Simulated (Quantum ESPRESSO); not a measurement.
BiO under changes of volume

One of the cells (21.630 Å³/atom); the others are scaled copies at fixed shape and fractional positions:

```
CELL_PARAMETERS angstrom
1.99990 1.15464 3.12233
-1.99990 1.15464 3.12233
0.00000 -2.30928 3.12233
ATOMIC_POSITIONS crystal
Bi 0.00727 0.00727 0.00727
O 0.26773 0.26773 0.26773
```

The cell comes from a database or a generator and needn't be the stable form of this composition.

- Program: Quantum ESPRESSO 7.5
- Functional: PBEsol
- Potentials or basis: PseudoDojo 0.4.1 SR PBEsol standard
- Cutoff: 1143 eV
- Density cutoff: 4572 eV
- k mesh: 8 × 8 × 8
- Occupations: fermi-dirac, width 0.05 eV
- Spin: no spin polarisation

```csv
volume (Å³/atom),energy over the lowest point (meV/atom),pressure (GPa)
20.332,4.78,2.8
20.765,0.00,0.8
21.197,?,?
21.630,5.28,-2.6
22.063,14.31,-4.1
22.495,26.98,-5.3
22.928,42.92,-6.5
```

Task: What does the run at 21.197 Å³/atom give?

Result: Energy over the lowest point 0.35 meV/atom; pressure -1.0 GPa.

Worked out: A Birch-Murnaghan fit of order 3 (a polynomial in V^(-2/3)) to the other rows has its minimum at 20.95 Å³/atom with B0 = V·E''(V) = 88 GPa and B' = 4.5 at fixed shape and positions, which overstates the stiffness. It gives 0.35 meV/atom at 21.197 Å³/atom, against the run's 0.35, and -dE/dV = -1.0 GPa, against -1.0.

Energies are extrapolated to zero smearing.

Caveats: an odd number of electrons without spin polarisation forces a metal; a magnetic or distorted state may lie lower.

Time and hardware: 7 timed runs behind this (PBEsol single point; inputs of 2 atoms) took 34 to 64 s of wall time each (median 41 s), on 2 MPI ranks of Intel Xeon Platinum 8259CL (Skylake/Cascade Lake). Launch command: `OMP_NUM_THREADS=1 mpirun -n 2 pw.x -nk 2 -in pw.in > pw.out`. The hosts were shared, so the times are rough.
